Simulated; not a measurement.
The system is CuAu.

```
Au Cu
1.0
     1.44306    0.83315    4.25617
    -1.44306    0.83315    4.25617
     0.00000   -1.66630    4.25617
Au Cu
1 1
Cartesian
  -0.0200 0.0292 -0.0081
  -0.0010 0.0019 6.3932
```

The cell comes from a database or a generator and needn't be the stable form of this composition.

The cell isn't the ideal one: atoms moved at random, drawn with an rms of 0.05 Å.

A run of the program on this cell left the log below. Logs are shortened: lines on timing, memory, paths and dates and some standing lists are left out, and cuts for length are marked.

```text
Warning: RAYON_NUM_THREADS=2 ignored (pool sized by the plan → 2); use --threads N
basis.fft_grid_basis auto: the FFT boxes are laid along the combinations [[1, -1, 0], [0, 1, 0], [0, -1, 1]] of the cell's own vectors, 2.886, 4.571 and 2.886 Å long. The dense box has 20×32×20 points. Along the cell's own vectors, as sized, it would have 32×32×32, 2.56 times as many. basis.fft_grid_basis: typed keeps the cell's own vectors: state it where this run's energies or levels are differenced outside the engine with another run's, or held beside a run that keeps those vectors. Those combinations have planes normal to reciprocal vector 3, as the cell's own vectors have. Each planar average written beside output.write_density, output.write_potential has a row for each plane of the box: 20. The volumetric files lie along those combinations, not along the cell's own vectors: a cube or XSF file states them, and fields.json those of NumPy files.
Engine: dft, x86_64-unknown-linux-gnu
Pseudopotentials: kind: paw
Pseudopotential: Au, paw, valence charge 19, recommended cutoff 420 eV (normal), Au.paw
Pseudopotential: Cu, paw, valence charge 19, recommended cutoff 420 eV (normal), Cu.paw
Functional definition: PBE
  parameter kappa = 0.804
  parameter beta = 0.06672455060314922
  exchange = pbe_x(kappa = kappa, mu = beta*pi^2/3)
  correlation = pbe_c(beta = beta)
Crystal: 2 atoms, lattice volume = 30.703 Å³
Basis set: ecut = 420 eV, 585 PW (Γ), FFT grids on a1−a2, a2, −a2+a3, exchange–correlation on 40×64×40 points (8 copies of the dense FFT grid, shifted against one another)
Bands: 23, of which v1, the nominal top of the filled ones, is band 19 counted from 1 (18 counted from 0)
Symmetry: 1 space group operations
Space group: P1 (ITA 1), of the structure as read, at distance tolerance 3.1e-5 Å
k-points: 666 of 1331 (time reversal used)
Non-local potential: Au, projectors of the file, l = 0: 3, l = 1: 2, l = 2: 2, l = 3: 1
Non-local potential: Cu, projectors of the file, l = 0: 3, l = 1: 2, l = 2: 3, l = 3: 1
PAW form: soft (Blöchl's): semilocal exchange-correlation on the pseudo side does not see the compensation charge
PAW one-centre angular grid: Au, 590 points (default); XC on 64 Gauss nodes
PAW one-centre angular grid: Cu, 590 points (default); XC on 64 Gauss nodes
Initial density: superposition of atomic densities (neutral atoms: chi_scale 0, normalization atom), corrected by the library's trained network
Initial wavefunctions: pseudopotential atomic-orbital guess
Functional: x = pbe(κ = 0.804, μ = 0.2195149727645171), c = pbe(β = 0.06672455060314922)
SCF iter   1: F=—  HF=-19774.459966 eV  |F-HF|=—  |Δ(HF+E_count)|=         —  Δρ=4.21e-3  dr2=5.38e-3  ethr=1.77e-3  ⟨swp⟩=5.7  Hψ=59183  notcnv=0
preconditioner: auto → Kerker (q_TF=auto, 2.827 Å⁻¹)  [metal: Δε(μ)=0.007 eV  Ē_g=10.324 eV  σ=0.050 eV  W_gap=0.04  n_scr=14 (ndim 8)  ℏωp=31.4 eV  f_vac=0.000  D(μ)=1.04/eV (n_scr^D=2)]
SCF iter   2: F=—  HF=-19774.459982 eV  |F-HF|=—  |Δ(HF+E_count)|=   1.66e-5  Δρ=1.37e-3  dr2=9.70e-4  ethr=1.42e-5  ⟨swp⟩=2.4  Hψ=29406  notcnv=0
SCF iter   3: F=—  HF=-19774.459894 eV  |F-HF|=—  |Δ(HF+E_count)|=   8.82e-5  Δρ=8.08e-4  dr2=3.52e-4  ethr=2.55e-6  ⟨swp⟩=1.1  Hψ=15883  notcnv=0
SCF iter   4: F=—  HF=-19774.459853 eV  |F-HF|=—  |Δ(HF+E_count)|=   4.11e-5  Δρ=2.32e-4  dr2=2.66e-5  ethr=9.27e-7  ⟨swp⟩=1.2  Hψ=15427  notcnv=0
SCF iter   5: F=—  HF=-19774.459850 eV  |F-HF|=—  |Δ(HF+E_count)|=   3.20e-6  Δρ=6.28e-5  dr2=2.61e-6  ethr=7.00e-8  ⟨swp⟩=2.0  Hψ=20115  notcnv=0
SCF iter   6: F=—  HF=-19774.459849 eV  |F-HF|=—  |Δ(HF+E_count)|=   4.64e-7  Δρ=2.11e-5  dr2=2.97e-7  ethr=6.88e-9  ⟨swp⟩=2.0  Hψ=20161  notcnv=0
SCF iter   7: F=-19774.459849 eV  HF=-19774.459849 eV  |F-HF|=2.83e-9  |Δ(HF+E_count)|=   2.77e-8  Δρ=7.32e-6  dr2=1.38e-8  ethr=2.63e-10  ⟨swp⟩=8.1  Hψ=97163  notcnv=0
SCF 1 converged in 7 iterations: F = -19774.459849 eV  dr2 = 1.38e-8
  greatest PAW one-centre occupation: 1.000 electrons in one spin orbital (limit 2), on the Au atom at site 0 (counted from 0), in its partial waves of l = 0
SCF converged after 7 iterations
Free energy (F): -19774.459849 eV
Harris-Foulkes:  -19774.459849 eV  (|F-HF|=2.83e-9)
Internal energy: -19774.451853 eV  (E = F + TS)
E sigma→0 (E₀):  -19774.455851 eV
Entropy (-TS):   -0.007996 eV (-3.998 meV/atom)
Fermi energy:    17.781195 eV
--- Per-component energies (eV) ---
  E_band       = -599.803276
  E_kinetic    = 903.527852
  E_local      = -6084.923991  (includes V_loc(G=0)·N_el)
  E_nonlocal   = 468.587415
  E_hartree    = 2662.088570
  E_xc         = -316.615818
  E_vxc        = -389.533801  (∫ρ·V_xc dr)
  E_paw        = -11373.919238  (= ΣΔE_a)
  E_vpaw       = -821.642688  (= ΣTr[D̂ρ^β])
  E_aug_tail   = 0.001700  (compensation charges beyond the density's cutoff)
  E_ewald      = -6033.198343
  E_smearing   = -0.007996  (= −TS)
  E_closure    = 0.000000  (closes the sum)
  Σ components = -19774.459849   (vs F -19774.459849, Δ=0.00e0)
--- Forces (eV/Å), atoms counted from 1 ---
  atom   1  Au     0.03688046    -0.05270676     0.12373547
  atom   2  Cu    -0.03688033     0.05270662    -0.12373561
  max |Σ_I F_I| component: 1.44e-7 eV/Å
--- Stress (GPa, compression-positive) ---
       -0.874150      -0.010701       0.049391
       -0.010701      -0.927561      -0.023580
        0.049391      -0.023580       0.915293
  P = ⅓ Tr σ = -0.2955 GPa (-2.955 kbar)
--- Band table (eV; the first three rows and the last of 666) ---
  k-point 0: bands = ["-94.4621", "-87.9475", "-51.8600", "-51.8336", "-51.8335", "-39.4165", "-39.2906", "-39.2905", "8.3294", "11.3458", "13.0181", "13.0185", "14.0125", "14.0143", "15.0743", "15.5919", "15.5933", "16.2180", "16.2202", "17.6755", "22.3476", "32.2739", "33.6850"]
  k-point 1: bands = ["-94.4621", "-87.9468", "-51.8598", "-51.8350", "-51.8340", "-39.4150", "-39.3039", "-39.2940", "8.5834", "11.4916", "12.9218", "13.1742", "13.8140", "14.0204", "15.1063", "15.5456", "15.6218", "15.7715", "16.1769", "18.4316", "22.4665", "31.7710", "32.7455"]
  k-point 2: bands = ["-94.4618", "-87.9451", "-51.8593", "-51.8389", "-51.8350", "-39.4109", "-39.3396", "-39.3031", "9.3037", "11.8475", "12.7536", "13.3135", "13.6006", "14.0529", "15.1160", "15.3048", "15.5019", "15.7054", "16.0628", "19.6345", "22.9681", "28.7359", "32.4487"]
  k-point 665: bands = ["-94.4608", "-87.9397", "-51.8578", "-51.8515", "-51.8383", "-39.4541", "-39.3978", "-39.3323", "11.1015", "11.8758", "13.1853", "13.9837", "14.1156", "14.5967", "15.0964", "15.4802", "15.6599", "16.0392", "17.2957", "19.4147", "21.7945", "26.1746", "29.0082"]
```

**Question.** Write the input and the command behind it.

**Answer.** Single point with PBE, no spin polarisation. The files as run (others can give the same):

input.yaml
```yaml
crystal:
  lattice:
    - [1.4430568479, 0.8331492596, 4.2561707609]
    - [-1.4430568479, 0.8331492596, 4.2561707609]
    - [0.0, -1.6662985192, 4.2561707609]
  atoms:
    - { symbol: Au, position: [-0.001716, 0.012131, -0.012322] }
    - { symbol: Cu, position: [0.500736, 0.501426, 0.49993] }
hamiltonian:
  xc: pbe
  pseudopotentials: { kind: paw }
kpoints:
  mp_grid: { grid: [11, 11, 11] }
scf:
  occupations: { method: fermi_dirac, width: 0.05 }
output:
  forces: true
  stress: true
  eigenvalues: true
  write_density: true
  write_potential: true
  elf: true
  volumetric_format: npy
```

Potentials or basis: built-in PAW.
Command:
```sh
$ dft run input.yaml --threads 2 --pin off --max-ram 5120MiB --backend cpu --events-out ev --progress --plain --runs-dir out
```

Run time: the PBE single point behind this (2 atoms in its input) took 30 s of wall time on 2 threads of Intel Xeon at 2.7 GHz, with a peak memory of 0.72 GiB. The host was shared, so the time is rough. The program was a development build.
